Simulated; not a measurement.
**Sr3SnO under changes of volume**

One of the cells (26.844 Å³/atom); the others are scaled copies at fixed shape and fractional positions:

```xyz
5
Lattice="5.1200 0.0000 0.0000 0.0000 5.1200 0.0000 0.0000 0.0000 5.1200" Properties=species:S:1:pos:R:3 pbc="T T T"
Sn    0.0000    0.0000    0.0000
Sr    2.5600    2.5600    0.0000
Sr    2.5600    0.0000    2.5600
Sr    0.0000    2.5600    2.5600
O     2.5600    2.5600    2.5600
```

| Quantity | Value |
| --- | --- |
| Program | unnamed code |
| Functional | revPBE |
| Potentials or basis | built-in PAW |
| Cutoff | 420 eV (not typed: the program's choice for these potentials) |
| k mesh | 5 × 5 × 5 |
| Occupations | fermi-dirac, width 0.05 eV |
| Spin | no spin polarisation |

```csv
volume (Å³/atom),energy over the lowest point (meV/atom),pressure (GPa)
25.233,?,?
25.770,40.02,5.1
26.307,24.96,3.9
26.844,13.79,2.8
27.380,6.12,1.8
27.917,1.64,0.9
28.454,0.00,0.1
```

What does the run at 25.233 Å³/atom give?

Energy over the lowest point 59.33 meV/atom; pressure 6.5 GPa.

Worked out: A Birch-Murnaghan fit of order 3 (a polynomial in V^(-2/3)) to the other rows has its minimum at 28.51 Å³/atom, just outside them, with B0 = V·E''(V) = 41 GPa and B' = 4.3. It gives 59.39 meV/atom at 25.233 Å³/atom, against the run's 59.33, and -dE/dV = 6.5 GPa, against 6.5.

Energies are extrapolated to zero smearing.

Caveats: the PAW data sets come from PBE, with cores solved anew for the run's functional, which leaves a small shift of forces and pressure.

Cost: 7 timed runs behind this (revPBE single point; inputs of 5 atoms) needed 1.6 to 2.8 s of wall time each (median 1.6 s), on 2 threads of Arm Neoverse V1. Launch command: `dft run input.yaml --threads 2 --pin off --max-ram 5120MiB --backend cpu --events-out ev --progress --plain --runs-dir out`. The hosts were shared with other jobs. The program was a development build.
